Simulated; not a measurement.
**ZrB: the effect of target pressure**

ZrB:

```xyz
2
Lattice="0.0000 2.3250 2.3250 2.3250 0.0000 2.3250 2.3250 2.3250 0.0000" Properties=species:S:1:pos:R:3 pbc="T T T"
Zr    0.0000    0.0000    0.0000
B     2.3250    2.3250    2.3250
```

Alike in all runs:

| Item | Value |
| --- | --- |
| Program | unnamed code |
| Task | relaxation of cell and atoms |
| Functional | PBEsol |
| Potentials or basis | all-electron LAPW, scalar-relativistic |
| Basis error allowed | 0.001 eV/atom |
| k mesh | 10 × 10 × 10 |
| Occupations | fermi-dirac, width 0.05 eV |
| Spin | no spin polarisation |

Each run relaxes the cell or the atoms first.

```csv
target pressure,relaxed volume (Å³/atom)
0 GPa,?
5 GPa,13.97
10 GPa,13.62
20 GPa,13.02
30 GPa,12.53
```

What does the run with target pressure 0 GPa give?

Relaxed volume 14.37 Å³/atom.

Worked out: In Murnaghan's law V^(-B') rises as a straight line in P. The other rows fit best with B' = 3.7, V0 = 14.37 Å³/atom and B0 = 168 GPa, which gives 14.37 Å³/atom at 0 GPa, against the run's 14.37.

Cost: 5 timed runs behind this (PBEsol cell relaxation; inputs of 2 atoms) took 15 to 23 s of wall time each (median 20 s), on one thread of Arm Neoverse V2. The hosts were shared, and the program was a development build.
